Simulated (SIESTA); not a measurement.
**HfZrC2 in SIESTA: convergence with real-space mesh cutoff**

Input of the first run (real-space mesh cutoff 100 Ry); the others differ in this setting and in those tied to it:

File HfZrC2.fdf:

```
SystemName                      HfZrC2
SystemLabel                     HfZrC2
NumberOfSpecies                 3
NumberOfAtoms                   4
%block ChemicalSpeciesLabel
  1  72 Hf
  2  40 Zr
  3   6 C
%endblock ChemicalSpeciesLabel

LatticeConstant                 1.0 Ang
%block LatticeVectors
     3.3062983200     0.0000000000     0.0000000000
     0.0000000000     3.3062983200     0.0000000000
     0.0000000000     0.0000000000     4.6678928000
%endblock LatticeVectors
AtomicCoordinatesFormat         Fractional
%block AtomicCoordinatesAndAtomicSpecies
     0.0106520000    -0.0020330000     0.0021560000  1  Hf
     0.5068690000     0.5088940000     0.4889590000  2  Zr
     0.4978390000     0.5139460000     0.0017910000  3  C
     0.0037050000    -0.0014360000     0.4978450000  3  C
%endblock AtomicCoordinatesAndAtomicSpecies

%block kgrid.MonkhorstPack
    6   0   0  0.0
    0   6   0  0.0
    0   0   4  0.0
%endblock kgrid.MonkhorstPack
XC.Functional                   GGA
XC.Authors                      PBE
PAO.BasisSize                   DZP
PAO.EnergyShift                 0.002 Ry
Mesh.Cutoff                     100 Ry
OccupationFunction              FD
ElectronicTemperature           0.05 eV
MaxSCFIterations                120
SCF.MustConverge                false
SCF.Mixer.Method                Pulay
SCF.Mixer.Weight                0.25
SCF.Mixer.History               8
SCF.DM.Tolerance                5.0e-05
SCF.H.Tolerance                 1.0e-03 eV
WriteForces                     true
Charge.Mulliken                 end
```

Potentials or basis: PseudoDojo 0.4 standard (PBE files), DZP (energy shift 0.002 Ry).

Run with:

```sh
$ siesta < HfZrC2.fdf > HfZrC2.out 2>&1
```

The cell isn't the ideal one: atoms moved at random, drawn with an rms of 0.05 Å.

The cell comes from a database or a generator and needn't be the stable form of this composition.

Hardware: 1 thread of Arm Neoverse V2, on a shared host.

The values tried are 100 Ry, 150 Ry, 200 Ry, 300 Ry, 400 Ry, 500 Ry, 700 Ry, 900 Ry, 1200 Ry, loosest first. From which on does the energy stay within 1 meV/atom of the tightest run that finished?

From 150 Ry on.

```tsv
real-space mesh cutoff	energy less the tightest run, at zero smearing (meV/atom)	pressure (GPa)	largest force (eV/Å)	SCF cycles	CPU time (s)	peak memory (GiB)
100 Ry	-4.27	4.03	0.970	11	25	0.2
150 Ry	-0.66	3.89	0.978	11	36	0.22
200 Ry	-0.49	3.88	0.974	11	38	0.23
300 Ry	-0.16	3.87	0.969	11	53	0.27
400 Ry	-0.06	3.85	0.970	11	69	0.31
500 Ry	-0.04	3.87	0.970	11	95	0.38
700 Ry	-0.01	3.85	0.969	11	140	0.49
900 Ry	0.00	3.85	0.970	11	180	0.62
1200 Ry	0.00	3.86	0.969	11	280	0.87
```

Against the tightest run, the pressure stays within 0.1 GPa from 150 Ry on; the largest force stays within 0.005 eV/Å from 200 Ry on. Values are those asked for, which the program may round to a finer grid. The tightest run that finished is the yardstick and may itself not be fully converged.

Caveat, for the tightest run too: semicore shells carry a single zeta, which can move pressures by several GPa and volumes by a few percent; the basis of atomic orbitals isn't converged, which shifts pressures, moduli and gaps. The run has no spin-orbit coupling, so splittings on Hf are missing.
